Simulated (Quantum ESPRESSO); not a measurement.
Runs of Quantum ESPRESSO 7.5 on GaP. The structure is hexagonal, space group P6_3mc (No. 186). Conventional cell: a = 3.842 Å, b = 3.842 Å, c = 6.333 Å, α = 90.00°, β = 90.00°, γ = 120.00°. Around Ga (site symmetry 3m) lie 4 P at 2.36 to 2.37 Å. Around P (site symmetry 3m) lie 4 Ga at 2.36 to 2.37 Å. Measurements of this composition are mostly on another form, of space group No. 216.

```tsv
level	potentials or basis	form of the LDA correlation	pressure (GPa)	largest force (eV/Å)
LDA	GBRV 1.5 LDA	PZ81	(a)	-
BLYP	GBRV 1.5 PBE	-	6.5	0.02
WC	GBRV 1.5 PBE	-	(b)	0.01
PBEsol	GBRV 1.5 PBEsol	-	-0.5	0.01
```

Alike in all rows: task dielectric tensor; no spin polarisation; cell as given; k mesh 6 × 6 × 2, shifted; cutoff (eV) 762; smearing fermi-dirac 0.05 eV; the mesh is coarse, so values aren't converged.

Question: Estimate the missing entries.

Answer: (a) -2.6; (b) -0.3.

Caveats: all runs use coarse meshes; the potentials were made for another functional, which shifts forces and pressure (some runs); the cell is more than 3 GPa from zero pressure, which shifts response properties (some runs).

Cost: 4 timed runs behind this (inputs of 4 atoms) needed 16 to 20 min of wall time each, on one thread of Intel Xeon at 2.5 GHz (Skylake/Cascade Lake). The hosts were shared, so the times are rough.
